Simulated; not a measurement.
**Band structure of LiZn**

```yaml
crystal:
  lattice:
    - [0.00000, 3.03182, 3.03182]
    - [3.03182, 0.00000, 3.03182]
    - [3.03182, 3.03182, 0.00000]
  atoms:
    - { symbol: Li, position: [0.75000, 0.75000, 0.75000] }
    - { symbol: Li, position: [0.50000, 0.50000, 0.50000] }
    - { symbol: Zn, position: [0.25000, 0.25000, 0.25000] }
    - { symbol: Zn, position: [0.00000, 0.00000, 0.00000] }
```

Atom numbers follow the list: Li1, Li2, Zn3, Zn4.

Structure from Materials Project entry mp-1934 (possibly hypothetical), not relaxed further.

Method: DFT, LDA, all-electron LAPW, scalar-relativistic.

The runs use a Γ-centred 10×10×10 k mesh, Fermi–Dirac smearing of 0.03 eV, basis error target 1 meV/atom, no spin polarisation.

Points in fractions of the reciprocal vectors of this cell: Γ (0, 0, 0), X (0.5, 0, 0.5), U (0.625, 0.25, 0.625), K (0.375, 0.375, 0.75), L (0.5, 0.5, 0.5), W (0.5, 0.25, 0.75). The path joins them by straight lines in the order Γ–X–U–K–Γ–L–W–X; legs that retrace an earlier one aren't tabulated. Energies are in eV from the Fermi level.

Question: List the levels at L between -5 and 3.5 eV.

Answer: -3.69, 1.95 (×2), 3.33 (×2).

Question: List the levels at U between -5 and 3.5 eV.

Answer: -4.43, -3.60, -1.77, -0.30, 3.13.

Question: List the levels at W between -5 and 3.5 eV.

Answer: -3.96 (×2), -1.40 (×2).

Question: What is the band gap?

Answer: none: bands cross the Fermi level, a metal.

Cost: the run behind this (4 atoms in its input) took 24 s (wall time) on one thread (processor not recorded). The program was a development build.
